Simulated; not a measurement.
**CaZn$_{2}$Sb$_{2}$ under pressure: fit and missing row**

CaZn$_{2}$Sb$_{2}$, P-3m1, a = 4.411 Å, c = 7.343 Å. The structure is a COD entry; whether it is the stable form wasn't checked. The program: PBEsol, PAW, 420 eV, Γ-centred 12×12×6 mesh on 5 atoms, Gaussian smearing 0.10 eV; no spin polarisation. Cell and atoms are relaxed at each pressure, and no other structure is tried, so the rows at high pressure may lie past a change of phase.

| V (Å³/atom) | P (GPa) |
| --- | --- |
| 15.705 | 60.02 |
| 18.150 | 30.03 |
| 20.307 | 15.01 |
| 21.862 | 8.01 |
| 23.443 | 2.99 |
| 24.746 | 0.00 |
| ? | -2.99 |

Q: Take V0 = 24.746 Å³/atom, fit the third-order Birch–Murnaghan form to the other rows, and predict the missing volume.

A: With the Eulerian strain f = ½[(V0/V)^(2/3) − 1] and y = P/[3f(1 + 2f)^(5/2)], the form is the line y = B0 + 1.5 B0 (B0′ − 4) f. Rows (f, y): 0.17704, 53.0; 0.11478, 52.0; 0.07044, 51.1; 0.04306, 50.4; 0.01836, 49.6. Means f = 0.08474, y = 51.220; Σ(Δf)² = 0.01577, ΣΔfΔy = 0.3312; the slope is their ratio. y = 49.44 + 21.00 f GPa, so B0 = 49.4 GPa and B0′ = 4 + 2 × (21.00)/(3 × 49.44) = 4.28. P = -2.99 GPa is met at f = -0.02289 (y = 48.96), so V = V0 (1 + 2f)^(−3/2) = 26.548 Å³/atom. The run gave 26.547 Å³/atom, so the fit is 0.001 Å³/atom too high, within the rms miss on the fitted rows (0.009 Å³/atom).

Time and hardware: 7 of the runs behind this (inputs of 5 atoms) took 77 s to 2.8 min of wall time each (median 2.6 min), on 1 to 2 threads of AMD EPYC 7R32 (Zen 2) or Arm Neoverse V1. Of these: PBEsol cell relaxation, 77 s on 2 threads. The hosts were shared with other jobs. The program was a development build.
